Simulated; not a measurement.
# AlGaAs2: reference runs

How does AlGaAs2 come out in PBE? The cell is run as given.

Program: an electronic-structure code. These are calculated values, not measurements. Logs are shortened: lines on timing, memory, paths and dates and some standing lists are left out, and cuts for length are marked.

## (1) The cell of the first run

The cell holds a slab with vacuum, 8 atoms: a = 4.011 Å, b = 4.011 Å, c = 25.635 Å, α = 90.00°, β = 90.00°, γ = 120.00°.

## (2) Single point, PBE (the (0 0 1) slab of AlGaAs2, cut from the database cell, not relaxed)

Input file input.yaml:

```yaml
crystal:
  lattice:
    - [4.011322867, 0.0, 0.0]
    - [-2.0056614335, 3.4739075056, 0.0]
    - [0.0, 0.0, 25.6353759782]
  atoms:
    - { symbol: Al, position: [0.6666666667, 0.3333333333, 0.2925644627] }
    - { symbol: As, position: [0.0, 0.0, 0.3240919353] }
    - { symbol: Ga, position: [0.0, 0.0, 0.4199537336] }
    - { symbol: As, position: [0.3333333333, 0.6666666667, 0.4520900213] }
    - { symbol: Al, position: [0.3333333333, 0.6666666667, 0.5479099787] }
    - { symbol: As, position: [0.6666666667, 0.3333333333, 0.5794374512] }
    - { symbol: Ga, position: [0.6666666667, 0.3333333333, 0.6752992495] }
    - { symbol: As, position: [0.0, 0.0, 0.7074355373] }
hamiltonian:
  xc: pbe
  pseudopotentials: { kind: paw }
kpoints:
  mp_grid: { grid: [8, 8, 1] }
scf:
  occupations: { method: fermi_dirac, width: 0.05 }
output:
  forces: true
  eigenvalues: true
efield:
  axis: 3
  dipole_correction: true
  ramp_width: 0.04
```

Potentials or basis: built-in PAW.

Run with:

```sh
$ dft run input.yaml --threads 4 --pin off --max-ram 11264MiB --backend cpu --events-out ev --progress --plain --runs-dir out
```

Log:

```text
Warning: RAYON_NUM_THREADS=4 ignored (pool sized by the plan → 4); use --threads N
Engine: dft, aarch64-unknown-linux-gnu
Pseudopotentials: kind: paw
Pseudopotential: Al, paw, valence charge 3, recommended cutoff 420 eV (normal), Al.paw
Pseudopotential: As, paw, valence charge 15, recommended cutoff 420 eV (normal), As.paw
Pseudopotential: Ga, paw, valence charge 13, recommended cutoff 420 eV (normal), Ga.paw
Functional definition: PBE
  parameter kappa = 0.804
  parameter beta = 0.06672455060314922
  exchange = pbe_x(kappa = kappa, mu = beta*pi^2/3)
  correlation = pbe_c(beta = beta)
Crystal: 8 atoms, lattice volume = 357.228 Å³
Basis set: ecut = 420 eV, 7057 PW (Γ), exchange–correlation on 54×54×360 points (8 copies of the dense FFT grid, shifted against one another)
Bands: 56, of which v1, the nominal top of the filled ones, is band 46 counted from 1 (45 counted from 0)
Symmetry: 6 space group operations
Space group: P3m1 (ITA 156), of the structure as read, at distance tolerance 7.1e-5 Å
k-points: 10 of 64 (time reversal used)
Non-local potential: Al, projectors of the file, l = 0: 2, l = 1: 2, l = 2: 1
Non-local potential: As, projectors of the file, l = 0: 2, l = 1: 2, l = 2: 3, l = 3: 1
Non-local potential: Ga, projectors of the file, l = 0: 2, l = 1: 2, l = 2: 3, l = 3: 1
PAW form: soft (Blöchl's): semilocal exchange-correlation on the pseudo side does not see the compensation charge
PAW one-centre angular grid: Al, 110 points (default); XC on 64 Gauss nodes
PAW one-centre angular grid: As, 590 points (default); XC on 64 Gauss nodes
PAW one-centre angular grid: Ga, 590 points (default); XC on 64 Gauss nodes
Initial density: superposition of atomic densities (neutral atoms: chi_scale 0, normalization atom), corrected by the library's trained network
Initial wavefunctions: pseudopotential atomic-orbital guess
Functional: x = pbe(κ = 0.804, μ = 0.2195149727645171), c = pbe(β = 0.06672455060314922)
SCF iter   1: F=—  HF=-28066.625612 eV  |F-HF|=—  |Δ(HF+E_count)|=         —  Δρ=5.86e-3  dr2=5.41e0  ethr=1.77e-3  p=-0.138 e·Å  D=-6.99e-2 V/Å  ΔV_dip=1.79 eV  dr2_dipole=4.60e0  V_vac-E_F(+/−)=5.41/3.62 eV  ⟨swp⟩=7.0  Hψ=2238  notcnv=0  defer=4
[... 18 lines left out ...]
Internal energy: -28066.457229 eV  (E = F + TS)
E sigma→0 (E₀):  -28066.483404 eV
Entropy (-TS):   -0.052351 eV (-6.544 meV/atom)
Fermi energy:    1.593496 eV
Dipole field:    D = -0.084645 V/Å  (p = -0.167103 e·Å, saw-weighted, corrected)
Work function:   Φ+ = 5.7615 eV   Φ− = 3.5916 eV
Levels:          The Fermi level and band energies are counted from a zero that moves with the ramp; work functions are not
--- Per-component energies (eV) ---
  E_band       = -1721.634980
  E_kinetic    = 687.797476
  E_local      = -73542.010202  (includes V_loc(G=0)·N_el)
  E_nonlocal   = -1812.317326
  E_hartree    = 36664.827146
  E_xc         = -532.529833
  E_vxc        = -488.107035  (∫ρ·V_xc dr)
  E_paw        = -12252.490123  (= ΣΔE_a)
  E_vpaw       = 99.612899  (= ΣTr[D̂ρ^β])
  E_aug_tail   = -0.000223  (compensation charges beyond the density's cutoff)
  E_efield     = 0.007072  (sawtooth field / dipole correction)
  E_vefield    = 3.714981  (∫n·V_field dr)
  E_ewald      = 22720.258783
  E_smearing   = -0.052351  (= −TS)
  E_closure    = 0.000000  (closes the sum)
  Σ components = -28066.509579   (vs F -28066.509579, Δ=0.00e0)
--- Forces (eV/Å), atoms counted from 1 ---
  atom   1  Al    -0.00000000    -0.00000000     0.07628084
  atom   2  As    -0.00000000     0.00000000    -0.71084321
  atom   3  Ga     0.00000000    -0.00000000     0.53100972
  atom   4  As    -0.00000000     0.00000000    -0.34065874
  atom   5  Al    -0.00000000    -0.00000000     0.39533531
  atom   6  As    -0.00000000     0.00000000    -0.60002383
  atom   7  Ga    -0.00000000    -0.00000000     0.32014929
  atom   8  As     0.00000000     0.00000000     0.32869724
  max |Σ_I F_I| component: 5.34e-5 eV/Å
--- Band table (eV; the first three rows and the last of 10) ---
  k-point 0: bands = ["-34.3213", "-34.3009", "-34.3009", "-34.2673", "-34.2673", "-33.9335", "-33.9335", "-33.9199", "-33.9151", "-33.9151", "-33.2964", "-33.2818", "-33.2818", "-33.2622", "-33.2622", "-32.9035", "-32.9035", "-32.8648", "-32.8648", "-32.8546", "-13.7562", "-13.6646", "-13.6646", "-13.6122", "-13.6122", "-12.7001", "-12.6139", "-12.6139", "-12.5587", "-12.5587", "-11.3208", "-10.5571", "-10.0601", "-9.0943", "-4.6749", "-3.0568", "-1.4825", "-0.2746", "-0.2746", "0.4599", "0.4599", "0.7528", "0.8563", "0.8563", "1.8888", "1.8888", "1.9766", "2.3613", "3.1156", "3.3974", "3.8030", "4.9979", "4.9979", "5.0442", "5.4076", "5.4076"]
  k-point 1: bands = ["-34.3212", "-34.3010", "-34.3009", "-34.2673", "-34.2671", "-33.9335", "-33.9333", "-33.9198", "-33.9151", "-33.9151", "-33.2963", "-33.2818", "-33.2818", "-33.2622", "-33.2620", "-32.9035", "-32.9033", "-32.8648", "-32.8648", "-32.8545", "-13.7533", "-13.6727", "-13.6623", "-13.6137", "-13.6101", "-12.6972", "-12.6209", "-12.6113", "-12.5602", "-12.5570", "-11.1810", "-10.4293", "-9.9300", "-8.9628", "-4.6146", "-3.0571", "-1.7651", "-1.1405", "-0.6752", "-0.5178", "-0.2698", "0.1932", "0.6467", "0.6617", "1.3185", "1.6398", "1.9239", "3.2744", "3.7605", "4.3165", "4.5520", "4.8161", "5.1432", "5.3387", "5.3667", "5.8326"]
  k-point 2: bands = ["-34.3210", "-34.3011", "-34.3009", "-34.2673", "-34.2666", "-33.9335", "-33.9328", "-33.9196", "-33.9153", "-33.9151", "-33.2960", "-33.2820", "-33.2818", "-33.2622", "-33.2615", "-32.9035", "-32.9028", "-32.8650", "-32.8648", "-32.8542", "-13.7480", "-13.6899", "-13.6582", "-13.6174", "-13.6039", "-12.6920", "-12.6356", "-12.6062", "-12.5639", "-12.5517", "-10.7935", "-10.0789", "-9.5783", "-8.6019", "-4.6150", "-3.4339", "-2.9674", "-2.1162", "-2.0138", "-1.1626", "-0.9898", "-0.2970", "-0.2227", "0.2291", "1.1487", "1.3017", "1.7743", "3.2004", "3.6713", "4.1317", "4.5401", "4.8865", "5.6009", "5.9626", "5.9953", "6.5033"]
  k-point 9: bands = ["-34.3205", "-34.3013", "-34.3011", "-34.2668", "-34.2663", "-33.9331", "-33.9326", "-33.9191", "-33.9154", "-33.9152", "-33.2955", "-33.2822", "-33.2819", "-33.2617", "-33.2612", "-32.9030", "-32.9025", "-32.8651", "-32.8649", "-32.8538", "-13.7407", "-13.7096", "-13.6590", "-13.6162", "-13.5985", "-12.6846", "-12.6526", "-12.6055", "-12.5628", "-12.5476", "-9.8466", "-9.2364", "-8.8486", "-7.7361", "-5.3454", "-4.6777", "-4.2086", "-3.9277", "-2.8333", "-2.3567", "-2.0214", "-1.4473", "-1.2767", "-0.7614", "-0.2901", "1.4267", "1.6904", "3.5629", "4.2206", "4.7281", "5.2238", "5.8069", "5.9540", "6.3439", "6.7125", "6.9411"]
```

It took 5.5 s on 4 threads of Arm Neoverse V2, shared host; peak memory 0.78 GiB.

What came out:

| Item | Value |
| --- | --- |
| Free energy | -28066.5096 eV |
| Largest force | 0.711 eV/Å |
| Band gap on the k mesh | none (metal or under the smearing width) |
| Work function of the upper face | 5.76 eV |
| Work function of the lower face | 3.59 eV |
| Dipole across the slab | -0.167 e·Å |

Forces in eV/Å, atoms in the order of the input:
```
Al   0.000  0.000  0.076
As   0.000  0.000 -0.711
Ga   0.000  0.000  0.531
As   0.000  0.000 -0.341
Al   0.000  0.000  0.395
As   0.000  0.000 -0.600
Ga   0.000  0.000  0.320
As   0.000  0.000  0.329
```
